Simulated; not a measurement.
# GaS: the cell at several levels of theory

How does the equilibrium cell of the known phase of GaS (P6_3/mmc) with 8 atoms a cell depend on the functional? It is relaxed with PBE-D3(BJ), r2SCAN+rVV10 and PBE-D4.

Program: an electronic-structure code. PAW datasets, plane waves, zero pressure. (Simulation; spin polarisation is off.)

## Step 1: The structure to begin with

It is hexagonal, P6_3/mmc (No. 194); a = 3.585 Å, c = 15.500 Å in the conventional setting, 21.57 Å³ an atom. Around Ga lie 3 S at 2.34 Å and 1 Ga at 2.48 Å; around S lie 3 Ga at 2.34 Å.

Structure file:

```
Ga S
1.0
     3.58500    0.00000    0.00000
    -1.79250    3.10470    0.00000
     0.00000    0.00000   15.50000
Ga S
4 4
Direct
  0.33333 0.66667 0.17000
  0.66667 0.33333 0.67000
  0.33333 0.66667 0.33000
  0.66667 0.33333 0.83000
  0.33333 0.66667 0.60000
  0.66667 0.33333 0.10000
  0.33333 0.66667 0.90000
  0.66667 0.33333 0.40000
```

## Step 2: Relaxation with PBE-D3(BJ)

Input file input.yaml:

```yaml
crystal:
  lattice:
    - [3.585, 0.0, 0.0]
    - [-1.7925, 3.1047010726, 0.0]
    - [0.0, 0.0, 15.5]
  atoms:
    - { symbol: Ga, position: [0.3333333333, 0.6666666667, 0.17] }
    - { symbol: Ga, position: [0.6666666667, 0.3333333333, 0.67] }
    - { symbol: Ga, position: [0.3333333333, 0.6666666667, 0.33] }
    - { symbol: Ga, position: [0.6666666667, 0.3333333333, 0.83] }
    - { symbol: S, position: [0.3333333333, 0.6666666667, 0.6] }
    - { symbol: S, position: [0.6666666667, 0.3333333333, 0.1] }
    - { symbol: S, position: [0.3333333333, 0.6666666667, 0.9] }
    - { symbol: S, position: [0.6666666667, 0.3333333333, 0.4] }
kpoints:
  mp_grid: { grid: [12, 12, 2] }
hamiltonian:
  xc: pbe
  dispersion: d3bj
scf:
  occupations: { method: fermi_dirac, width: 0.02 }
relax:
  f_tol: 0.005
  cell: {}
```

Started as:

```
dft run input.yaml --threads 8 --pin off --max-ram 20275MiB --backend cpu --events-out ev --progress --plain --runs-dir out
```

What it wrote, shortened:

```text
Warning: RAYON_NUM_THREADS=8 ignored (pool sized by the plan → 8); use --threads N
[...]
Pseudopotentials: kind: paw
Pseudopotential: Ga, paw, valence charge 13, recommended cutoff 420 eV (normal), Ga.paw
Pseudopotential: S, paw, valence charge 6, recommended cutoff 420 eV (normal), S.paw
Functional definition: PBE
[...]
Crystal: 8 atoms, lattice volume = 172.520 Å³
Basis set: ecut = 420 eV, 3333 PW (Γ), exchange–correlation on 48×48×216 points (8 copies of the dense FFT grid, shifted against one another)
Bands: 46, of which v1, the nominal top of the filled ones, is band 38 counted from 1 (37 counted from 0)
Symmetry: 24 space group operations
Space group: P63/mmc (ITA 194), of the structure as read, at distance tolerance 5.6e-5 Å
[...]
  cell:  # Å, volume = 172.4516 Å³
    - [3.5899992861818677, 0.0, 0.0]
    - [-1.7949996430909338, 3.1090305814014987, 0.0]
    - [0.0, 0.0, 15.450692226597612]
  atoms:
    - { symbol: Ga, position: [0.33333333333333326, 0.6666666666666665, 0.17078325045848847] }
    - { symbol: Ga, position: [0.6666666666666666, 0.33333333333333326, 0.6707832504584884] }
    - { symbol: Ga, position: [0.33333333333333326, 0.6666666666666665, 0.32921674954151153] }
    - { symbol: Ga, position: [0.6666666666666666, 0.33333333333333326, 0.8292167495415114] }
    - { symbol: S, position: [0.33333333333333326, 0.6666666666666665, 0.6003454251389543] }
    - { symbol: S, position: [0.6666666666666666, 0.33333333333333326, 0.10034542513895449] }
    - { symbol: S, position: [0.33333333333333326, 0.6666666666666665, 0.8996545748610455] }
    - { symbol: S, position: [0.6666666666666666, 0.33333333333333326, 0.3996545748610455] }
```

Wall time 19 s (8 threads of Intel Xeon at 2.70GHz, shared host); peak memory 0.86 GiB.

Step by step:

```
step  energy change (meV/atom)  largest force (eV/Å)  pressure (GPa)  volume (Å³/atom)
   1                       0.0                0.2488           -0.01            21.565
   2                      -0.9                0.0319            0.07            21.617
   3                      -0.9                0.0147            0.03            21.511
   4                      -1.0                0.0006            0.01            21.556
   5                      -0.9                0.0006            0.01            21.556
```

The table lists every geometry solved, with passes on a fresh basis, whose energies don't compare exactly with the rows above.

```
                         before     after   change
                a (Å)     3.585     3.590  +0.14 %
                c (Å)    15.500    15.451  -0.32 %
     volume (Å³/atom)    21.565    21.556  -0.04 %
shortest distance (Å)     2.337     2.341  +0.18 %
          space group  P6_3/mmc  P6_3/mmc     same
```

## Step 3: Relaxing with r2SCAN+rVV10

It starts from the cell of step 2.

Input file input.yaml:

```yaml
crystal:
  lattice:
    - [3.5899992862, 0.0, 0.0]
    - [-1.7949996431, 3.1090305814, 0.0]
    - [0.0, 0.0, 15.4506922266]
  atoms:
    - { symbol: Ga, position: [0.3333333333, 0.6666666667, 0.1707832505] }
    - { symbol: Ga, position: [0.6666666667, 0.3333333333, 0.6707832505] }
    - { symbol: Ga, position: [0.3333333333, 0.6666666667, 0.3292167495] }
    - { symbol: Ga, position: [0.6666666667, 0.3333333333, 0.8292167495] }
    - { symbol: S, position: [0.3333333333, 0.6666666667, 0.6003454251] }
    - { symbol: S, position: [0.6666666667, 0.3333333333, 0.1003454251] }
    - { symbol: S, position: [0.3333333333, 0.6666666667, 0.8996545749] }
    - { symbol: S, position: [0.6666666667, 0.3333333333, 0.3996545749] }
kpoints:
  mp_grid: { grid: [12, 12, 2] }
hamiltonian:
  xc: r2scan
  dispersion: rvv10
scf:
  occupations: { method: fermi_dirac, width: 0.02 }
relax:
  f_tol: 0.005
  cell: {}
```

Started as:

```
dft run input.yaml --threads 8 --pin off --max-ram 20275MiB --backend cpu --events-out ev --progress --plain --runs-dir out
```

What it wrote:

```text
Warning: RAYON_NUM_THREADS=8 ignored (pool sized by the plan → 8); use --threads N
Engine: dft, x86_64-unknown-linux-gnu
[... 1 set-up line as earlier in the session ...]
Pseudopotential: Ga, paw, valence charge 13, recommended cutoff 500 eV (meta_gga), Ga.paw
Pseudopotential: S, paw, valence charge 6, recommended cutoff 500 eV (meta_gga), S.paw
Functional definition: r2SCAN+rVV10
  parameter k0 = 0.174
  parameter k1 = 0.065
  parameter a1 = 4.9479
  exchange = r2scan_x(k0 = k0, k1 = k1, a1 = a1)
  correlation = r2scan_c + rvv10(11.95, 0.0093)
Crystal: 8 atoms, lattice volume = 172.452 Å³
Basis set: ecut = 500 eV, 4437 PW (Γ), exchange–correlation on 120×120×512 points (64 copies of the dense FFT grid, shifted against one another)
Bands: 46, of which v1, the nominal top of the filled ones, is band 38 counted from 1 (37 counted from 0)
[... 2 set-up lines as earlier in the session ...]
k-points: 38 of 288
Non-local potential: Ga, projectors of the file, l = 0: 2, l = 1: 2, l = 2: 3, l = 3: 1
Non-local potential: S, projectors of the file, l = 0: 2, l = 1: 2, l = 2: 2
PAW form: soft (Blöchl's): semilocal exchange-correlation on the pseudo side does not see the compensation charge
rVV10 density: all electrons in the spheres
PAW frozen core: Ga, regenerated for the run's functional (the file was generated under x = pbe(κ = 0.804, μ = 0.2195149727645171), c = pbe(β = 0.06672455060314922))
PAW frozen core: S, regenerated for the run's functional (the file was generated under x = pbe(κ = 0.804, μ = 0.2195149727645171), c = pbe(β = 0.06672455060314922))
PAW one-centre angular grid: Ga, 590 points (default); XC on 160 Gauss nodes
PAW one-centre angular grid: S, 302 points (default); XC on 160 Gauss nodes
Initial density: superposition of atomic densities (neutral atoms: chi_scale 0, normalization atom), corrected by the library's trained network
Initial wavefunctions: pseudopotential atomic-orbital guess
Functional: x = r2scan, c = r2scan + rvv10(b = 11.95, C = 0.0093); τ floored in thin density (d = 2e-4 eV/Å³)
SCF iter   1: F=—  HF=-18783.507554 eV  |F-HF|=—  |Δ(HF+E_count)|=         —  Δρ=8.87e-3  dr2=7.46e-2  dr2_τ=3.57e-2  ethr=1.77e-3  ⟨swp⟩=7.2  Hψ=7181  notcnv=0
preconditioner: auto → Resta (q_TF=auto, 2.380 Å⁻¹)  ε∞=3.7  [insulator: Δε(μ)=1.761 eV  Ē_g=14.936 eV  σ=0.020 eV  W_gap=1.00  n_scr=52 (ndim 8)  ℏωp=24.7 eV  f_vac=0.034  D(μ)=0.00/eV (n_scr^D=0)  ε∞_Penn≈3.7]
SCF iter   2: F=—  HF=-18783.549980 eV  |F-HF|=—  |Δ(HF+E_count)|=   4.24e-2  Δρ=2.67e-3  dr2=1.57e-2  dr2_τ=6.61e-4  ethr=9.82e-5  ⟨swp⟩=3.0  Hψ=3789  notcnv=0  defer=133
SCF iter   3: F=—  HF=-18783.546255 eV  |F-HF|=—  |Δ(HF+E_count)|=   3.72e-3  Δρ=2.14e-3  dr2=5.44e-3  dr2_τ=4.94e-5  ethr=2.06e-5  ⟨swp⟩=2.1  Hψ=3234  notcnv=0  defer=95
automatic band count: iteration 3 solves 45 bands in place of 46: the levels show a gap, and the empty bands left out lie too high to hold charge; the band table lists the bands solved (type scf.n_extra_bands for more)
SCF iter   4: F=—  HF=-18783.545895 eV  |F-HF|=—  |Δ(HF+E_count)|=   3.60e-4  Δρ=2.85e-4  dr2=2.10e-4  dr2_τ=1.27e-5  ethr=7.16e-6  ⟨swp⟩=2.1  Hψ=2213  notcnv=0  defer=95
SCF iter   5: F=—  HF=-18783.545875 eV  |F-HF|=—  |Δ(HF+E_count)|=   1.97e-5  Δρ=9.03e-5  dr2=1.61e-5  dr2_τ=7.71e-7  ethr=2.76e-7  ⟨swp⟩=2.0  Hψ=2081  notcnv=0  defer=95
SCF iter   6: F=—  HF=-18783.545897 eV  |F-HF|=—  |Δ(HF+E_count)|=   2.15e-5  Δρ=3.11e-5  dr2=1.87e-6  dr2_τ=4.02e-8  ethr=2.11e-8  ⟨swp⟩=2.0  Hψ=3059  notcnv=0  defer=95
SCF iter   7: F=—  HF=-18783.545897 eV  |F-HF|=—  |Δ(HF+E_count)|=   8.52e-7  Δρ=5.57e-6  dr2=1.24e-7  dr2_τ=1.71e-9  ethr=2.46e-9  ⟨swp⟩=2.0  Hψ=2147  notcnv=0  defer=95
SCF iter   8: F=-18783.545897 eV  HF=-18783.545897 eV  |F-HF|=7.31e-10  |Δ(HF+E_count)|=   3.21e-9  Δρ=9.59e-7  dr2=1.54e-9  dr2_τ=3.95e-11  ethr=1.32e-10  ⟨swp⟩=4.0  Hψ=5911  notcnv=0
SCF 1 converged in 8 iterations: F = -18783.545897 eV  dr2 = 1.54e-9
relax step   1: F+E_penalty+E_count = -18783.54589748 eV  Δ(F+E_penalty+E_count) = +0.000e0 eV  max|allowed force component| = 2.357e-1 eV/Å  Δτ_max = 0.0000 Å  P = -1.000 GPa  Ω = 172.452 Å³  (8 SCF iters, dr2 threshold 1.00e-7 eV, accepted)
Crystal: 8 atoms, lattice volume = 175.668 Å³
Basis set: ecut = 500 eV, 4533 PW (Γ), exchange–correlation on 120×120×512 points (64 copies of the dense FFT grid, shifted against one another)
rVV10 density: all electrons in the spheres
Initial density: handed on by an earlier stage of this run
Initial wavefunctions: those handed on with the density
iter 1 solved again at ethr=3.15e-5 eV; its pass at ethr=3.10e-3 eV (dr2=2.40e-2 eV) is discarded
SCF iter   1: F=—  HF=-18783.421178 eV  |F-HF|=—  |Δ(HF+E_count)|=         —  Δρ=4.85e-3  dr2=2.40e-2  dr2_τ=8.73e-2  ethr=3.15e-5  ⟨swp⟩=1.9  Hψ=8172  notcnv=0
automatic band count: iteration 1 solves 44 bands in place of 46: the levels show a gap, and the empty bands left out lie too high to hold charge; the band table lists the bands solved (type scf.n_extra_bands for more)
preconditioner: auto → Resta (q_TF=auto, 2.373 Å⁻¹)  ε∞=3.9  [insulator: Δε(μ)=1.926 eV  Ē_g=14.439 eV  σ=0.020 eV  W_gap=1.00  n_scr=52 (ndim 8)  ℏωp=24.4 eV  f_vac=0.060  D(μ)=0.00/eV (n_scr^D=0)  ε∞_Penn≈3.9]
SCF iter   2: F=—  HF=-18783.552498 eV  |F-HF|=—  |Δ(HF+E_count)|=   1.31e-1  Δρ=2.68e-3  dr2=6.30e-3  dr2_τ=1.83e-4  ethr=3.15e-5  ⟨swp⟩=3.8  Hψ=3583  notcnv=0
SCF iter   3: F=—  HF=-18783.553382 eV  |F-HF|=—  |Δ(HF+E_count)|=   8.85e-4  Δρ=5.33e-4  dr2=5.58e-4  dr2_τ=3.80e-5  ethr=8.29e-6  ⟨swp⟩=3.1  Hψ=3348  notcnv=0
SCF iter   4: F=—  HF=-18783.553490 eV  |F-HF|=—  |Δ(HF+E_count)|=   1.08e-4  Δρ=2.24e-4  dr2=7.31e-5  dr2_τ=1.08e-6  ethr=7.34e-7  ⟨swp⟩=2.0  Hψ=3116  notcnv=0
SCF iter   5: F=—  HF=-18783.553497 eV  |F-HF|=—  |Δ(HF+E_count)|=   6.34e-6  Δρ=9.12e-5  dr2=1.65e-5  dr2_τ=3.16e-7  ethr=9.61e-8  ⟨swp⟩=2.0  Hψ=3110  notcnv=0
SCF iter   6: F=—  HF=-18783.553497 eV  |F-HF|=—  |Δ(HF+E_count)|=   4.43e-7  Δρ=2.97e-5  dr2=3.13e-6  dr2_τ=8.15e-8  ethr=2.17e-8  ⟨swp⟩=2.0  Hψ=3107  notcnv=0
SCF iter   7: F=-18783.553498 eV  HF=-18783.553498 eV  |F-HF|=6.00e-8  |Δ(HF+E_count)|=   8.65e-7  Δρ=9.08e-6  dr2=1.90e-7  dr2_τ=4.34e-9  ethr=1.05e-9  ⟨swp⟩=4.2  Hψ=5271  notcnv=0
SCF 2 converged in 7 iterations: F = -18783.553498 eV  dr2 = 1.90e-7
relax step   2: F+E_penalty+E_count = -18783.55349794 eV  Δ(F+E_penalty+E_count) = -7.600e-3 eV  max|allowed force component| = 5.323e-2 eV/Å  Δτ_max = 0.0717 Å  P = -0.334 GPa  Ω = 175.668 Å³  energy of the carried Pulay correction = -8.376e-4 eV  (7 SCF iters, dr2 threshold 8.00e-7 eV, accepted)
Crystal: 8 atoms, lattice volume = 173.085 Å³
Basis set: ecut = 500 eV, 4473 PW (Γ), exchange–correlation on 120×120×512 points (64 copies of the dense FFT grid, shifted against one another)
rVV10 density: all electrons in the spheres
iter 1 solved again at ethr=1.18e-5 eV; its pass at ethr=3.10e-3 eV (dr2=8.99e-3 eV) is discarded
SCF iter   1: F=—  HF=-18783.553505 eV  |F-HF|=—  |Δ(HF+E_count)|=         —  Δρ=2.16e-3  dr2=8.92e-3  dr2_τ=1.58e-2  ethr=1.18e-5  ⟨swp⟩=1.8  Hψ=7872  notcnv=0
automatic band count: iteration 1 solves 44 bands in place of 46: the levels show a gap, and the empty bands left out lie too high to hold charge; the band table lists the bands solved (type scf.n_extra_bands for more)
preconditioner: auto → Resta (q_TF=auto, 2.379 Å⁻¹)  ε∞=3.9  [insulator: Δε(μ)=1.842 eV  Ē_g=14.489 eV  σ=0.020 eV  W_gap=1.00  n_scr=52 (ndim 8)  ℏωp=24.6 eV  f_vac=0.039  D(μ)=0.00/eV (n_scr^D=0)  ε∞_Penn≈3.9]
SCF iter   2: F=—  HF=-18783.560031 eV  |F-HF|=—  |Δ(HF+E_count)|=   6.53e-3  Δρ=1.26e-3  dr2=1.50e-3  dr2_τ=6.44e-5  ethr=1.17e-5  ⟨swp⟩=3.0  Hψ=2718  notcnv=0
SCF iter   3: F=—  HF=-18783.560171 eV  |F-HF|=—  |Δ(HF+E_count)|=   1.39e-4  Δρ=4.84e-4  dr2=2.85e-4  dr2_τ=5.28e-6  ethr=1.97e-6  ⟨swp⟩=3.0  Hψ=3323  notcnv=0
SCF iter   4: F=—  HF=-18783.560249 eV  |F-HF|=—  |Δ(HF+E_count)|=   7.84e-5  Δρ=1.36e-4  dr2=2.47e-5  dr2_τ=4.77e-7  ethr=3.75e-7  ⟨swp⟩=2.0  Hψ=3116  notcnv=0
SCF iter   5: F=—  HF=-18783.560244 eV  |F-HF|=—  |Δ(HF+E_count)|=   5.59e-6  Δρ=5.13e-5  dr2=5.65e-6  dr2_τ=7.79e-8  ethr=3.25e-8  ⟨swp⟩=2.0  Hψ=2675  notcnv=0
SCF iter   6: F=-18783.560244 eV  HF=-18783.560244 eV  |F-HF|=9.01e-8  |Δ(HF+E_count)|=   4.62e-7  Δρ=1.59e-5  dr2=7.29e-7  dr2_τ=1.31e-8  ethr=1.00e-9  ⟨swp⟩=3.0  Hψ=7552  notcnv=0
SCF 3 converged in 6 iterations: F = -18783.560244 eV  dr2 = 7.29e-7
relax step   3: F+E_penalty+E_count = -18783.56024423 eV  Δ(F+E_penalty+E_count) = -6.746e-3 eV  max|allowed force component| = 6.095e-3 eV/Å  Δτ_max = 0.0298 Å  P = -0.087 GPa  Ω = 173.085 Å³  energy of the carried Pulay correction = -1.661e-4 eV  (6 SCF iters, dr2 threshold 7.61e-7 eV, accepted)
Crystal: 8 atoms, lattice volume = 172.693 Å³
Basis set: ecut = 500 eV, 4449 PW (Γ), exchange–correlation on 120×120×512 points (64 copies of the dense FFT grid, shifted against one another)
rVV10 density: all electrons in the spheres
iter 1 solved again at ethr=2.70e-7 eV; its pass at ethr=3.10e-3 eV (dr2=2.05e-4 eV) is discarded
SCF iter   1: F=—  HF=-18783.560168 eV  |F-HF|=—  |Δ(HF+E_count)|=         —  Δρ=2.43e-4  dr2=1.82e-4  dr2_τ=1.81e-4  ethr=2.70e-7  ⟨swp⟩=2.0  Hψ=7613  notcnv=0
automatic band count: iteration 1 solves 44 bands in place of 46: the levels show a gap, and the empty bands left out lie too high to hold charge; the band table lists the bands solved (type scf.n_extra_bands for more)
preconditioner: auto → Resta (q_TF=auto, 2.379 Å⁻¹)  ε∞=3.9  [insulator: Δε(μ)=1.860 eV  Ē_g=14.481 eV  σ=0.020 eV  W_gap=1.00  n_scr=52 (ndim 8)  ℏωp=24.6 eV  f_vac=0.039  D(μ)=0.00/eV (n_scr^D=0)  ε∞_Penn≈3.9]
SCF iter   2: F=—  HF=-18783.560426 eV  |F-HF|=—  |Δ(HF+E_count)|=   2.58e-4  Δρ=1.46e-4  dr2=2.70e-5  dr2_τ=1.22e-6  ethr=2.40e-7  ⟨swp⟩=2.0  Hψ=2367  notcnv=0
SCF iter   3: F=—  HF=-18783.560447 eV  |F-HF|=—  |Δ(HF+E_count)|=   2.09e-5  Δρ=6.70e-5  dr2=6.93e-6  dr2_τ=8.41e-8  ethr=3.56e-8  ⟨swp⟩=3.0  Hψ=3260  notcnv=0
SCF iter   4: F=—  HF=-18783.560448 eV  |F-HF|=—  |Δ(HF+E_count)|=   1.03e-6  Δρ=1.88e-5  dr2=5.14e-7  dr2_τ=1.11e-8  ethr=9.12e-9  ⟨swp⟩=2.0  Hψ=3008  notcnv=0
SCF iter   5: F=—  HF=-18783.560447 eV  |F-HF|=—  |Δ(HF+E_count)|=   1.19e-7  Δρ=7.15e-6  dr2=1.18e-7  dr2_τ=1.76e-9  ethr=6.76e-10  ⟨swp⟩=2.0  Hψ=2736  notcnv=0
SCF iter   6: F=-18783.560448 eV  HF=-18783.560448 eV  |F-HF|=1.75e-9  |Δ(HF+E_count)|=   8.89e-9  Δρ=2.10e-6  dr2=1.19e-8  dr2_τ=2.21e-10  ethr=4.30e-11  ⟨swp⟩=4.0  Hψ=6153  notcnv=0
SCF 4 converged in 6 iterations: F = -18783.560448 eV  dr2 = 1.19e-8
relax step   4: F+E_penalty+E_count = -18783.56044751 eV  Δ(F+E_penalty+E_count) = -2.033e-4 eV  max|allowed force component| = 4.315e-4 eV/Å  Δτ_max = 0.0030 Å  P = -0.001 GPa  Ω = 172.693 Å³  energy of the carried Pulay correction = -6.329e-5 eV  (6 SCF iters, dr2 threshold 3.26e-8 eV, accepted)
rVV10 density: all electrons in the spheres
Initial wavefunctions: pseudopotential atomic-orbital guess (no wavefunctions were taken with the density)
iter 1 solved again at ethr=1.36e-7 eV; its pass at ethr=3.10e-3 eV (dr2=1.03e-4 eV) is discarded
SCF iter   1: F=—  HF=-18783.560515 eV  |F-HF|=—  |Δ(HF+E_count)|=         —  Δρ=1.13e-5  dr2=3.03e-8  dr2_τ=8.01e-8  ethr=1.36e-7  ⟨swp⟩=3.5  Hψ=12071  notcnv=0
eigensolver tolerance schedule: the retry pair's looser diagonalisation over-reported the residual by 3407.11 of it (diagonalisation noise at 0.18 of the residual, at the tolerance the schedule requests for it); recorded, not acted on — ethr = c·dr2/N_el stays at c = 1.0e-1
preconditioner: auto → Resta (q_TF=auto, 2.379 Å⁻¹)  ε∞=3.7  [insulator: Δε(μ)=1.863 eV  Ē_g=14.903 eV  σ=0.020 eV  W_gap=1.00  n_scr=52 (ndim 8)  ℏωp=24.6 eV  f_vac=0.039  D(μ)=0.00/eV (n_scr^D=0)  ε∞_Penn≈3.7]
SCF iter   2: F=—  HF=-18783.560535 eV  |F-HF|=—  |Δ(HF+E_count)|=   2.08e-5  Δρ=5.92e-6  dr2=1.14e-8  dr2_τ=6.50e-9  ethr=3.99e-11  ⟨swp⟩=2.9  Hψ=3419  notcnv=0
SCF iter   3: F=—  HF=-18783.560536 eV  |F-HF|=—  |Δ(HF+E_count)|=   8.37e-8  Δρ=5.58e-7  dr2=8.44e-10  dr2_τ=5.13e-11  ethr=1.50e-11  ⟨swp⟩=2.0  Hψ=2912  notcnv=0
SCF iter   4: F=—  HF=-18783.560536 eV  |F-HF|=—  |Δ(HF+E_count)|=  5.82e-11  Δρ=2.84e-7  dr2=1.52e-10  dr2_τ=1.02e-11  ethr=1.11e-12  ⟨swp⟩=2.0  Hψ=3192  notcnv=0
SCF iter   5: F=-18783.560536 eV  HF=-18783.560536 eV  |F-HF|=2.18e-11  |Δ(HF+E_count)|=  1.09e-10  Δρ=1.33e-7  dr2=2.86e-11  dr2_τ=1.14e-12  ethr=1.00e-12  ⟨swp⟩=4.0  Hψ=6232  notcnv=0
SCF 5 converged in 5 iterations: F = -18783.560536 eV  dr2 = 2.86e-11
relax step   5: F+E_penalty+E_count = -18783.56053558 eV  Δ(F+E_penalty+E_count) = -8.807e-5 eV  max|allowed force component| = 4.194e-4 eV/Å  Δτ_max = 0.0000 Å  P = -0.000 GPa  Ω = 172.693 Å³  stress off target by 3.32e-3 GPa  SCF on the basis re-selected at this cell (its energy is not comparable with the rows above)  (5 SCF iters)
basis re-selected at this cell: Δ(F+E_penalty+E_count) = -8.807e-5 eV, ΔP = +0.001 GPa vs the last step (what re-selecting the basis moved, of the pressure what is left beyond the Pulay correction that the steps carried, after the strain that the cell walked since its last selection, with what the two solves' SCF thresholds leave and, on support functions, any second-order correction that the steps lacked; it is no measure of the basis error at this ecutwfc). This SCF's stress stands 3.32e-3 GPa from its target on what of the cell is left free (relax.cell.stress_tol is 5.00e-2 GPa) and its largest allowed force component is 4.19e-4 eV/Å (relax.f_tol is 5.00e-3 eV/Å): within both
SCF converged after 5 iterations
Free energy (F): -18783.560536 eV
Harris-Foulkes:  -18783.560536 eV  (|F-HF|=2.18e-11)
Internal energy: -18783.560536 eV  (E = F + TS)
E sigma→0 (E₀):  -18783.560536 eV
Fermi energy:    6.995642 eV
--- Per-component energies (eV) ---
  E_band       = -362.284061
  E_kinetic    = 885.596513
  E_local      = -10182.791671  (includes V_loc(G=0)·N_el)
  E_nonlocal   = 1823.046284
  E_hartree    = 4708.588003
  E_xc         = -608.152062
  E_vxc        = -612.532638  (∫ρ·V_xc dr)
  E_paw        = -10455.112266  (= ΣΔE_a)
  E_vpaw       = -1722.962965  (= ΣTr[D̂ρ^β])
  E_aug_tail   = -0.000050  (compensation charges beyond the density's cutoff)
  E_vtau       = 30.184254  (kinetic-family band-sum trace: ∫τ·v_τ [+ j·A + Jᵃ·Aᵃ] dr)
  E_ewald      = -4951.683941
  E_core_change = -3.051346  (= ΣΔE_core)
  E_smearing   = -0.000000  (= −TS)
  E_closure    = -0.000000  (closes the sum)
  Σ components = -18783.560536   (vs F -18783.560536, Δ=0.00e0)
--- Forces (eV/Å), atoms counted from 1 ---
  atom   1  Ga     0.00000000     0.00000000     0.00026556
  atom   2  Ga     0.00000000    -0.00000000     0.00026556
  atom   3  Ga    -0.00000000     0.00000000    -0.00026556
  atom   4  Ga    -0.00000000    -0.00000000    -0.00026556
  atom   5  S     -0.00000000     0.00000000     0.00041941
  atom   6  S      0.00000000    -0.00000000     0.00041941
  atom   7  S     -0.00000000     0.00000000    -0.00041941
  atom   8  S      0.00000000    -0.00000000    -0.00041941
  max |Σ_I F_I| component: 1.39e-17 eV/Å
--- Stress (GPa, compression-positive) ---
       -0.002256       0.000000       0.000000
        0.000000      -0.002256       0.000000
        0.000000       0.000000       0.003317
  P = ⅓ Tr σ = -0.0004 GPa (-0.004 kbar)
--- Relaxed structure (4 steps of the walk, 4 accepted, 1 SCFs on fresh bases) ---
  F+E_penalty+E_count = -18783.56053558 eV   max|allowed force component| = 4.194e-4 eV/Å   (the final SCF, on the basis selected at the relaxed cell)
  cell:  # Å, volume = 172.6925 Å³
    - [3.5795059866706125, 1.2421644102642659e-34, 0.0]
    - [-1.7897529933353062, 3.0999431174552328, 0.0]
    - [0.0, 0.0, 15.563123944688018]
  atoms:
    - { symbol: Ga, position: [0.33333333333333326, 0.6666666666666665, 0.17169522995009118] }
    - { symbol: Ga, position: [0.6666666666666666, 0.33333333333333326, 0.6716952299500912] }
    - { symbol: Ga, position: [0.33333333333333326, 0.6666666666666665, 0.3283047700499089] }
    - { symbol: Ga, position: [0.6666666666666666, 0.33333333333333326, 0.8283047700499089] }
    - { symbol: S, position: [0.33333333333333326, 0.6666666666666665, 0.6028569187438171] }
    - { symbol: S, position: [0.6666666666666666, 0.33333333333333326, 0.10285691874381701] }
    - { symbol: S, position: [0.33333333333333326, 0.6666666666666665, 0.8971430812561831] }
    - { symbol: S, position: [0.6666666666666666, 0.33333333333333326, 0.39714308125618303] }
```

Wall time 43 s (8 threads of Intel Xeon at 2.70GHz, shared host); peak memory 1.5 GiB.

Step by step:

```
step  energy change (meV/atom)  largest force (eV/Å)  pressure (GPa)  volume (Å³/atom)
   1                       0.0                0.2357           -1.00            21.556
   2                      -1.0                0.0532           -0.33            21.958
   3                      -1.8                0.0061           -0.09            21.636
   4                      -1.8                0.0004            0.00            21.587
   5                      -1.8                0.0004            0.00            21.587
```

The table lists every geometry solved, with passes on a fresh basis, whose energies don't compare exactly with the rows above.

|  | before | after | change |
| --- | --- | --- | --- |
| a (Å) | 3.590 | 3.580 | -0.29 % |
| c (Å) | 15.451 | 15.563 | +0.73 % |
| volume (Å³/atom) | 21.556 | 21.587 | +0.14 % |
| shortest distance (Å) | 2.341 | 2.328 | -0.56 % |
| space group | P6_3/mmc | P6_3/mmc | same |

[end of part 1 of 2]
